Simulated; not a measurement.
# VIr: reading a single point

```yaml
crystal:
  lattice:
    - [3.85701, 0.00000, 0.00000]
    - [0.00000, 3.85701, 0.00000]
    - [0.00000, 0.00000, 3.62283]
  atoms:
    - { symbol: Ir, position: [0.00000, 0.00000, 0.00000] }
    - { symbol: V, position: [0.00000, 0.50000, 0.50000] }
    - { symbol: V, position: [0.50000, 0.00000, 0.50000] }
    - { symbol: Ir, position: [0.50000, 0.50000, 0.00000] }
```

Single point with PBE, no spin polarisation. Cutoff 420 eV, PAW datasets, 9×9×9 Γ-centred k mesh, cold filling (width 0.1102 eV).

**Contacts.** Ir–V at 2.65 Å: least valence density 0.36 e/Å³ and ELF 0.26 there. Ir–Ir at 2.73 Å: least valence density 0.45 e/Å³ and ELF 0.39 there. V–V at 2.73 Å: least valence density 0.26 e/Å³ and ELF 0.28 there. These are pseudo-fields; inside the PAW spheres they differ from the all-electron ones.
**Formation energy.** -0.49 eV an atom against the elements' usual phases (free molecules for gases, crystals otherwise, with no correction for O₂ or N₂), so it is bound against them; other compounds may still compete. Relaxing would lower it.
**Charges.** Bader charges in e: V +1.09, Ir -1.09. In the mean V gives up most and Ir takes most.
**At the Fermi level.** It is a metal, with about 4.6 states/eV a cell as the mean within 0.25 eV of the Fermi level, mostly V d (68 %) and Ir d (23 %).
**Stress.** The pressure is 9.0 GPa (compression positive), so with the atoms held at these fractions the cell would first expand.

Origin: a database entry at a rescaled volume. Caveats: no spin polarisation, so a magnetic state may lie lower.

Run time: the run behind this (4 atoms in its input) took 32 s of wall time on one thread (processor not recorded). The program was a development build.
